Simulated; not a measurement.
**YNiC2: equation of state with PBEsol**

The system is YNiC2.

```xyz
4
Lattice="3.6105 0.0000 0.0000 0.0000 2.2428 2.9912 0.0000 -2.2428 2.9912" Properties=species:S:1:pos:R:3 pbc="T T T"
Y     0.0000    0.0000    0.0188
Ni    1.8053    0.0000    3.6698
C     1.8053   -0.6846    1.8140
C     1.8053    0.6846    1.8140
```

The cell is a database's computed one.

| Item | Value |
| --- | --- |
| Program | unnamed code |
| Task | equation of state |
| Functional | PBEsol |
| Potentials or basis | all-electron LAPW, scalar-relativistic |
| Basis error allowed | 0.001 eV/atom |
| k mesh | 7 × 8 × 8 |
| Occupations | fermi-dirac, width 0.05 eV |
| Spin | collinear spin, ferromagnetic start |
| Starting moments | [0.0, 1.0, 0.0, 0.0] μB |

```yaml
Equilibrium_volume: 11.88 Å³/atom
Bulk_modulus_at_fixed_shape_and_positions: 197 GPa
Pressure_derivative_of_the_bulk_modulus: 4.2
```

Energy against volume, from the lowest point:
| volume (Å³/atom) | energy (meV/atom) |
| --- | --- |
| 11.384 | 13.70 |
| 11.627 | 3.46 |
| 11.869 | 0.00 |
| 12.111 | 2.65 |
| 12.353 | 10.78 |
| 12.595 | 23.86 |
| 12.838 | 41.37 |

All runs of the series together: 12 min on 4 threads of Arm Neoverse V2, on a shared host.

Caveat: the cell was scaled at fixed shape and fractional positions, which overstates the stiffness of a crystal with free parameters, most of all of layers and chains; the starting moments weren't kept.
